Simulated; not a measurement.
**FeBiO3 (R3c): equation of state**

The task here is to estimate one member of a computed series from the others.

Computed with an electronic-structure code (DFT PBE+U (U_eff = 4 eV on Fe 3d), scalar-relativistic, plane waves, PAW, unless a step's input says otherwise).

## The structure to begin with

Symmetry: R3c, No. 161, trigonal system. The conventional cell has a = 5.638 Å, b = 5.638 Å, c = 14.132 Å, α = 90.00°, β = 90.00°, γ = 120.00°. Around Fe (site symmetry 3) lie 6 O at 1.98 to 2.15 Å. Bi (site symmetry 3) is surrounded by 6 O at 2.31 to 2.51 Å. O (site symmetry 1) has 2 Fe at 1.98 to 2.15 Å and 2 Bi at 2.31 to 2.51 Å as nearest neighbours.

Coordinates:

```cif
data_structure
_symmetry_space_group_name_H-M 'R3c:H'
_symmetry_Int_Tables_number 161
_cell_length_a 5.6378
_cell_length_b 5.6378
_cell_length_c 14.1321
_cell_angle_alpha 90.000
_cell_angle_beta 90.000
_cell_angle_gamma 120.000
_cell_volume 389.00
loop_
_atom_site_label
_atom_site_type_symbol
_atom_site_symmetry_multiplicity
_atom_site_Wyckoff_symbol
_atom_site_fract_x
_atom_site_fract_y
_atom_site_fract_z
_atom_site_occupancy
Fe1 Fe 6 a 0.66667 0.33333 0.11122 1
Bi1 Bi 6 a 0.66667 0.33333 0.33159 1
O1 O 18 b 0.01776 0.43665 0.04658 1
```

An earlier run at PBE+U (U_eff = 4 eV on Fe 3d) left this cell at 12.967 Å³/atom and -0.05 GPa (4×4×4 mesh). The large moments point both ways and cancel.

Volume factors to run: 0.980, 1.020, 0.960, 1.040.

The first run:

Input file input.yaml:

```yaml
crystal:
  lattice:
    - [2.7999581272, 1.6165565785, 4.679078956]
    - [-2.7999581272, 1.6165565785, 4.679078956]
    - [0.0, -3.2331131569, 4.679078956]
  atoms:
    - { symbol: Fe, position: [0.222113277, 0.222113277, 0.222113277], spin: 4.2 }
    - { symbol: Fe, position: [0.7221134572, 0.7221134572, 0.7221134572], spin: -4.2 }
    - { symbol: Bi, position: [0.0017399508, 0.0017399508, 0.0017399508] }
    - { symbol: Bi, position: [0.5017400557, 0.5017400557, 0.5017400557] }
    - { symbol: O, position: [0.3900640242, 0.5345314701, 0.9356513676] }
    - { symbol: O, position: [0.9356513676, 0.3900640242, 0.5345314701] }
    - { symbol: O, position: [0.5345314701, 0.9356513676, 0.3900640242] }
    - { symbol: O, position: [0.4356496174, 0.03453294, 0.8900638402] }
    - { symbol: O, position: [0.03453294, 0.8900638402, 0.4356496174] }
    - { symbol: O, position: [0.8900638402, 0.4356496174, 0.03453294] }
basis:
  ecutwfc: 420
  ecutrho_ratio: 4
kpoints:
  mp_grid: { grid: [4, 4, 4] }
hamiltonian:
  xc: pbe
  hubbard:
    sites:
      - { species: Fe, l: d, u_eff: 4.0, starting_ns: start.occupation_matrices }
    ns_hold: { iters: 6 }
scf:
  occupations: { method: gaussian, width: 0.05 }
  lower_state_search: "off"
output:
  forces: true
  stress: true
  eigenvalues: true
  populations: true
magnetization:
  spin_polarized: true
relax:
  f_tol: 0.01
  max_steps: 40
  cell: { stress_tol: 0.1, fix: [volume] }
```

start.occupation_matrices holds the open shells' occupation matrices from the neighbouring geometry.

The run is started by

```bash
dft run input.yaml --threads 8 --pin off --max-ram 22528MiB --backend cpu --events-out ev --progress --plain --runs-dir out
```

Steps of the session up to this table: Scaling the volume by 0.980; At 1.020 of the relaxed volume; Scaling the volume by 0.960; Scaling the volume by 1.040.

One of the session's tables, all rows but one given; the rest of the session is left out.

It belongs to the step «The fit». 

```
volume (Å³/atom)  energy (meV/atom)  pressure (GPa)  gap (eV)  moment of atom 1 (μB)
          12.448               6.89            4.49      2.22                   3.80
          12.707                  ?               ?         ?                      ?
          12.967               0.00           -0.05      2.24                   3.82
          13.226               1.61           -1.81      2.24                   3.82
          13.485               5.66           -3.22      2.23                   3.82
```

Estimate the missing values for volume (Å³/atom) = 12.707.

Worked estimate for «energy (meV/atom)». A straight line through the neighbours (12.448, 6.89) and (12.967, 0.00) gives 6.89 + (0.00 − 6.89) × (12.707 − 12.448) / (12.967 − 12.448) = 3.45; a parabola fitted to 3 rows on both sides gives 1.76.

As computed: energy (meV/atom): 1.69; pressure (GPa): 2.07; gap (eV): 2.23; moment of atom 1 (μB): 3.81. In «energy (meV/atom)» the line misses by +1.76 and the parabola by +0.07.

To keep in mind: Warnings in the runs' records: stability check not made, symmetry narrowed by occupation matrices.

Timing: 5 of the runs behind this (inputs of 10 atoms) took 34 to 50 s of wall time each (median 41 s), on 8 threads of Arm Neoverse V1. The hosts were shared, and the program was a development build.
